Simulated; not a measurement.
A crystal relaxed with r2SCAN has space group I-4 (No. 82) and a = 4.352 Å, c = 6.658 Å.

```
atom  site       x       y       z
  Xx    2c  0.0000  0.5000  0.2500
   P    2a  0.0000  0.0000  0.0000
   O    8g  0.1388  0.2587  0.1269
```

The r2SCAN gap is indirect, 8.26 eV (M to Γ), below the direct gap of 8.47 eV at Γ. With HSE06 the valence top lies at M and the conduction bottom at Γ, 9.52 eV higher; the smallest vertical gap, at Γ, is 9.75 eV. With PBE the valence top lies at M and the conduction bottom at Γ, 7.56 eV higher; the smallest vertical gap, at Γ, is 7.78 eV. Meshes: r2SCAN 8×8×8, HSE06 6×6×6, PBE 8×8×8. r2SCAN's ε∞ is 2.5 along all three axes, to this precision.

Problem. Which element is Xx?
A. Al
B. Ga
C. Tl
D. B

Solution. D. Xx is B: a 6-atom cell of BPO4 started from a crystallographic database. Around B lie 4 O at 1.46 Å; around P lie 4 O at 1.53 Å; around O lie 1 B at 1.46 Å and 1 P at 1.53 Å.

The values are computed, spin-unpolarised, and not measurements.

Timing: 8 timed runs behind this (inputs of 6 atoms) took 3.8 s to 2.6 min of wall time each (median 36 s), on 4 threads of Intel Xeon Platinum 8259CL (Skylake/Cascade Lake). The hosts were shared with other jobs. The program was a development build.
